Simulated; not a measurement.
Sc2Al: rattling a relaxed structure

It was relaxed at this level from a Materials Project cell.

The calculation used an electronic-structure code, DFT PBE, scalar-relativistic, plane waves, PAW. Plane waves to 420 eV, a k mesh through Γ of 12×12×6 on the computed 6-atom cell and Gaussian smearing (0.10 eV); no spin polarisation.

The cell below (6 atoms, space group P6_3/mmc (No. 194)) is relaxed within its symmetry.

```
Sc Al
1.0
     4.89866    0.00000    0.00000
    -2.44933    4.24236    0.00000
     0.00000    0.00000    6.15976
Sc Al
4 2
Direct
  0.00000 0.00000 0.00000
  0.00000 0.00000 0.50000
  0.33333 0.66667 0.75000
  0.66667 0.33333 0.25000
  0.33333 0.66667 0.25000
  0.66667 0.33333 0.75000
```

For the test a repeat of it with 12 atoms (edges 4.90, 6.16, 8.48 Å) was strained at random (σ = 1.5 % a component), the atoms were moved at random (σ = 0.05 Å), and all was relaxed again on a coarse 4×4×4 mesh (in the run’s order of axes) with 0.20 eV smearing, with no symmetry imposed.

Problem. Is the structure stable against such a distortion?

Solution. It returns, within 1 meV/atom of the unmoved cell on that mesh and with the same symmetry when read at 0.1 Å (P-1 at 0.01 Å, so small strains and shifts remain). No instability shows in this cell; modes of other wave vectors, which need another repeat, aren't tested.

Wall time of the runs, where recorded: PBE single point (12 atoms), 21 s; PBE cell relaxation (2 runs, 6 to 12 atoms), 48 s to 2.9 min each. They ran on one thread of Intel Xeon Platinum 8488C (Sapphire Rapids). This isn't a like-for-like benchmark. The hosts were shared, so the times are rough. The program was a development build.
